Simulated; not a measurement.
Crystal: SrMn2P2.

```
CELL_PARAMETERS angstrom
3.85173 0.00000 0.00000
-1.92586 3.33569 0.00000
0.00000 0.00000 7.12575
ATOMIC_POSITIONS crystal
Sr 0.00000 0.00000 0.00000
Mn 0.33333 0.66667 0.61223
Mn 0.66667 0.33333 0.38777
P 0.33333 0.66667 0.29406
P 0.66667 0.33333 0.70594
```

The cell is a database's computed one.

| Quantity | Value |
| --- | --- |
| Program | unnamed code |
| Task | single point |
| Functional | PBE |
| Potentials or basis | built-in PAW |
| Cutoff | 420 eV (not typed: the program's choice for these potentials) |
| k mesh | 8 × 8 × 4 |
| Occupations | fermi-dirac, width 0.05 eV |
| Spin | collinear spin, ferromagnetic start |
| Starting moments | [0.0, 4.0, 4.0, 0.0, 0.0] μB |

On this cell: pressure -0.3 GPa; largest force 0.066 eV/Å; net moment 4.19 μB per cell; site moments Sr +0.00; Mn +2.00; P -0.09 μB; band gap on the k mesh none (metal or under the smearing width).

The same run follows on a disturbed copy (atoms moved at random, drawn with an rms of 0.05 Å):

```
Sr Mn P
1.0
     3.85173    0.00000    0.00000
    -1.92586    3.33569    0.00000
     0.00000    0.00000    7.12575
Sr Mn P
1 2 2
Cartesian
  0.0227 -0.0391 -0.0123
  0.0222 2.2745 4.3301
  1.9634 1.1100 2.7923
  -0.0217 2.2526 2.1033
  1.8985 1.1399 5.0130
```

**Question.** What does the disturbed cell give?

**Answer.** The energy (extrapolated to zero smearing) moves by +12.3 meV/atom; pressure 0.3 GPa; largest force 0.776 eV/Å; net moment 4.04 μB per cell; site moments Sr +0.00; Mn +1.91, +1.92; P -0.08 μB; band gap on the k mesh none (metal or under the smearing width).

Forces in eV/Å, atoms in the order of the input:
```
Sr  -0.129  0.249  0.050
Mn  -0.368 -0.294  0.459
Mn  -0.479  0.297 -0.533
P    0.516 -0.299 -0.279
P    0.459  0.046  0.303
```

Stress tensor (GPa, compression positive):
```
-1.15  0.13  0.00
 0.13  0.10  0.23
 0.00  0.23  1.97
```

Caveats: only a ferromagnetic start was run, and an antiferromagnetic order may lie lower in energy.

Timing: of two timed runs behind this (PBE single point; inputs of 5 atoms), the shorter took 9.3 s of wall time and the longer 73 s, on 2 threads of Arm Neoverse V2. Launch command: `dft run input.yaml --threads 2 --pin off --max-ram 5120MiB --backend cpu --events-out ev --progress --plain --runs-dir out`. The hosts were shared, so the times are rough. The program was a development build.
